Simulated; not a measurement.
## Pressure against volume in Ti6O

It was relaxed at this level from a cell as deposited in COD.

Computed with DFT PBE, scalar-relativistic, plane waves, PAW. Settings of the last relaxation (7-atom cell): 420 eV, 12×12×8 k points, Gaussian smearing of 0.10 eV, no spin polarisation.

```cif
data_structure
_symmetry_space_group_name_H-M 'P-31m'
_symmetry_Int_Tables_number 162
_cell_length_a 5.1143
_cell_length_b 5.1143
_cell_length_c 4.7492
_cell_angle_alpha 90.000
_cell_angle_beta 90.000
_cell_angle_gamma 120.000
_cell_volume 107.58
loop_
_atom_site_label
_atom_site_type_symbol
_atom_site_symmetry_multiplicity
_atom_site_Wyckoff_symbol
_atom_site_fract_x
_atom_site_fract_y
_atom_site_fract_z
_atom_site_occupancy
Ti1 Ti 6 k 0.33120 0.00000 0.26018 1
O1 O 1 a 0.00000 0.00000 0.00000 1
```

The cell was set to several volumes, with shape and atoms relaxed at each where symmetry leaves them free. Pressure is positive in compression, and energies count from the lowest row. No row has a gap on its mesh.

```
row  V (Å³/atom)  P (GPa)  ΔE (meV/atom)
  1       13.524    21.66          112.3
  2       13.985    15.00           59.8
  3       14.446        ?              ?
  4       14.907     4.29            5.9
  5       15.368    -0.01            0.0
  6       15.829    -3.71            5.6
  7       16.290    -6.90           21.0
  8       16.905   -10.47           54.7
```

**Question.** Find B = −V·ΔP/ΔV from rows 4 and 6 and from rows 1 and 2, and from the two its slope B′ and its value B0 at zero pressure.

**Answer.** Rows 4 and 6 give −(14.907 + 15.829)/2 × (-3.71 − (4.29))/(15.829 − 14.907) = 133.3 GPa at a mean pressure of 0.29 GPa. Rows 1 and 2 give −(13.524 + 13.985)/2 × (15.00 − (21.66))/(13.985 − 13.524) = 198.7 GPa at a mean pressure of 18.33 GPa. So B′ = (198.7 − 133.3)/(18.33 − (0.29)) = 3.63 and B0 = 133.3 − 3.63 × (0.29) = 132.2 GPa. A third-order Birch–Murnaghan fit to all the energies gives B0 = 132.7 GPa and B′ = 3.9.

**Question.** Estimate the pressure and energy of row 3.

**Answer.** From row 5, V0 = 15.368 × (1 + (-0.01)/132.2) = 15.367 Å³/atom. Murnaghan's form P = (B0/B′)·[(V0/V)^B′ − 1] gives (132.2/3.63) × [(15.367/14.446)^3.63 − 1] = 9.16 GPa; the computed pressure is 9.26 GPa, so the estimate is off by -0.10 GPa. The work of compression from row 4, with the mean of the two pressures, gives ΔE = 5.9 + (9.16 + 4.29)/2 × (14.907 − 14.446)/160.2 × 1000 = 25.3 meV/atom (1 eV/Å³ = 160.2 GPa); the computed value is 25.2 meV/atom.

All volumes keep the k mesh of the relaxed cell. A later test with randomly moved atoms came back to the same energy, though modes that don't fit the test's cell weren't probed.

Ti6O stiffens steadily under compression and softens under tension, so the energy rises more steeply on the small-volume side of the minimum. Squeezing the cell raises the kinetic energy of the electrons and the overlap repulsion between ion cores and their neighbours, while stretching weakens the Ti d bonding that carries most of the cohesion. Oxygen in the interstices probably adds resistance through short, polar Ti–O bonds, but it takes up too few electrons to empty the titanium d band, in keeping with the metallic character at every volume.

The finite-difference slope of 3.63 lies below the fitted 3.9, as expected when the bulk modulus rises less than linearly with pressure: the former is an average over a wide range, the latter a value at zero pressure. The same difference largely explains why the estimated pressure of row 3 is slightly low. Tension is still growing at the largest volume, so the limit of uniform expansion isn't reached. Without competing structures, the curve can't show whether this ordered phase would survive compression or transform, as titanium itself does.

Wall times with 7 atoms in the input, where recorded: PBE cell relaxation, 49 s; PBE fixed-volume relaxation (7 runs), 41 to 70 s each. They ran on one thread of AMD EPYC 9R45 (Zen 5). Launch command: `dft run input.yaml --threads 1 --pin off --max-ram 2560MiB --backend cpu --events-out ev --progress --plain --runs-dir out`. Each time covers all that its run computed. The hosts were shared, so the times are rough. The program was a development build.
